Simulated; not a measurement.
**Magnetovolume behaviour of GdTlSe2 (R-3m)**

```yaml
crystal:
  lattice:
    - [2.10778, 1.21693, 7.72529]
    - [-2.10778, 1.21693, 7.72529]
    - [0.00000, -2.43385, 7.72529]
  atoms:
    - { symbol: Gd, position: [0.50000, 0.50000, 0.50000] }
    - { symbol: Tl, position: [0.00000, 0.00000, 0.00000] }
    - { symbol: Se, position: [0.76468, 0.76468, 0.76468] }
    - { symbol: Se, position: [0.23532, 0.23532, 0.23532] }
```

The reference geometry is a structure from the Materials Project; nothing is relaxed.

Common settings: PBE, 7×7×7 k mesh, Fermi–Dirac smearing of 0.05 eV. PAW means the program on its default frozen-core files; LAPW is all-electron LAPW. Site moments are integrated in spheres about the atoms, whose radii differ between the methods. Start moments of the first PAW run (μB): Gd1 -7.

The cell shown is scaled evenly to other volumes, and every spin-polarised run starts from the same moments.

The search for lower states is left at its default.

```json
{"V/V₀": "0.72", "Å³/atom": "21.40", "M PAW (μB/cell)": "7.00", "M LAPW (μB/cell)": "7.00", "largest site moment, PAW (μB)": "6.82", "P PAW (GPa)": "31.4", "P LAPW (GPa)": "31.4", "F − F(unpolarised), PAW (meV/atom)": "-1795"}
{"V/V₀": "0.8", "Å³/atom": "23.78", "M PAW (μB/cell)": "6.99", "M LAPW (μB/cell)": "–", "largest site moment, PAW (μB)": "6.85", "P PAW (GPa)": "17.6", "P LAPW (GPa)": "–", "F − F(unpolarised), PAW (meV/atom)": "–"}
{"V/V₀": "0.85", "Å³/atom": "25.26", "M PAW (μB/cell)": "7.00", "M LAPW (μB/cell)": "–", "largest site moment, PAW (μB)": "6.87", "P PAW (GPa)": "11.6", "P LAPW (GPa)": "–", "F − F(unpolarised), PAW (meV/atom)": "-1884"}
{"V/V₀": "0.9", "Å³/atom": "26.75", "M PAW (μB/cell)": "7.00", "M LAPW (μB/cell)": "–", "largest site moment, PAW (μB)": "6.89", "P PAW (GPa)": "6.9", "P LAPW (GPa)": "–", "F − F(unpolarised), PAW (meV/atom)": "-1901"}
{"V/V₀": "0.95", "Å³/atom": "28.24", "M PAW (μB/cell)": "7.00", "M LAPW (μB/cell)": "–", "largest site moment, PAW (μB)": "6.90", "P PAW (GPa)": "3.4", "P LAPW (GPa)": "–", "F − F(unpolarised), PAW (meV/atom)": "-1912"}
{"V/V₀": "1", "Å³/atom": "29.72", "M PAW (μB/cell)": "7.00", "M LAPW (μB/cell)": "7.00", "largest site moment, PAW (μB)": "6.91", "P PAW (GPa)": "0.6", "P LAPW (GPa)": "0.6", "F − F(unpolarised), PAW (meV/atom)": "-1919"}
{"V/V₀": "1.05", "Å³/atom": "31.21", "M PAW (μB/cell)": "7.00", "M LAPW (μB/cell)": "–", "largest site moment, PAW (μB)": "6.91", "P PAW (GPa)": "-1.5", "P LAPW (GPa)": "–", "F − F(unpolarised), PAW (meV/atom)": "-1923"}
{"V/V₀": "1.1", "Å³/atom": "32.70", "M PAW (μB/cell)": "7.00", "M LAPW (μB/cell)": "7.00", "largest site moment, PAW (μB)": "6.91", "P PAW (GPa)": "-3.1", "P LAPW (GPa)": "-3.1", "F − F(unpolarised), PAW (meV/atom)": "-1925"}
{"V/V₀": "1.18", "Å³/atom": "35.07", "M PAW (μB/cell)": "7.00", "M LAPW (μB/cell)": "7.00", "largest site moment, PAW (μB)": "6.91", "P PAW (GPa)": "-5.0", "P LAPW (GPa)": "-5.0", "F − F(unpolarised), PAW (meV/atom)": "-1923"}
```

The moments survive down to the smallest volume, V/V₀ = 0.72 at 31 GPa, where the largest is 6.82 μB.

**Question.** How fast does the largest site moment change with volume about V₀?

**Answer.** d ln m/d ln V ≈ ln(6.910/6.898)/ln(1.05/0.95) = 0.02. A value this small marks a localised or saturated moment.

**Question.** Fit a third-order Birch–Murnaghan equation to the PAW pressures of the magnetic runs between 0.85 and 1.11 V₀. What are the zero-pressure volume and bulk modulus?

**Answer.** V = 30.14 Å³/atom (1.014 V₀), B = 45 GPa, B′ = 4.2, with a worst miss of 0.01 GPa. Cell shape and inner coordinates are held, so these aren't the relaxed crystal's values unless symmetry fixes them.

Without U a semilocal functional puts the f levels too near the Fermi level, which can change moments and the order of magnetic states; site and cell moments are spin moments.  Spin–orbit coupling is left out although heavy atoms are present. With open f shells a run can end in a state that isn't the lowest. None of this fixes the real material's magnetic order: only patterns that fit the cell were computed, without spin fluctuations and on one mesh and smearing, with a functional that can overstate moments. Left out because it may lie on a higher state: PAW, volume scaled by 0.8, no spin polarisation.

Cost: 21 timed runs behind this (inputs of 4 atoms) needed 11 s to 1.9 min of wall time each (median 20 s), on 2 threads of Arm Neoverse V1. Launch command: `dft run input.yaml --threads 2 --pin off --max-ram 6144MiB --backend cpu --events-out ev --progress --plain --runs-dir out`. The hosts were shared, so the times are rough. The program was a development build.
